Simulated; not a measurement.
The calculation used DFT PBE, scalar-relativistic, plane waves, PAW. Settings: cutoff 420 eV, Γ-centred meshes spaced at most about 0.3 Å⁻¹ (2π included), Gaussian smearing. No spin polarisation.

These are static total energies at zero pressure.

Question: Order these relaxed structures of KTaO3 by energy, lowest first, with the energy over the lowest of them.
A. Space group I4mm (No. 107), tetragonal, a = 3.793 Å, c = 12.435 Å. K is surrounded by 4 O at 2.81 Å, 1 Ta at 3.54 Å, 8 O at 3.57–3.71 Å, 4 Ta at 3.79 Å and 4 K at 3.79 Å; around Ta lie 1 O at 1.83 Å, 4 O at 1.97 Å, 1 K at 3.54 Å, 4 K at 3.79 Å and 4 Ta at 3.79 Å; O on a site of symmetry 2mm has 2 Ta at 1.97 Å; O on a site of symmetry 4mm has 1 Ta at 1.83 Å and 4 K at 2.81 Å.
B. Space group Pm-3m (No. 221), cubic, a = 4.024 Å. K has 12 O at 2.85 Å and 8 Ta at 3.49 Å; Ta has 6 O at 2.01 Å and 8 K at 3.49 Å; O has 2 Ta at 2.01 Å, 4 K at 2.85 Å and 8 O at 2.85 Å.

Answer: B (0 meV/atom), A (136 meV/atom). Forms: B cubic perovskite type, Pm-3m; A I4mm. Counting O atoms around K and Ta (those within 1.25 times the shortest such distance or 1.15 times the sum of covalent radii, 1.27 where that leaves under three): B has K 12, Ta 6; A has K 4, Ta 5. Origin: A, invented; B, reached from a measured cell (COD), among other starts.

Spin–orbit coupling, which can matter for Ta, is left out. Cells relaxed within their symmetry can be saddle points. Some candidate types were left out of the draw beforehand, so a known form may be missing.
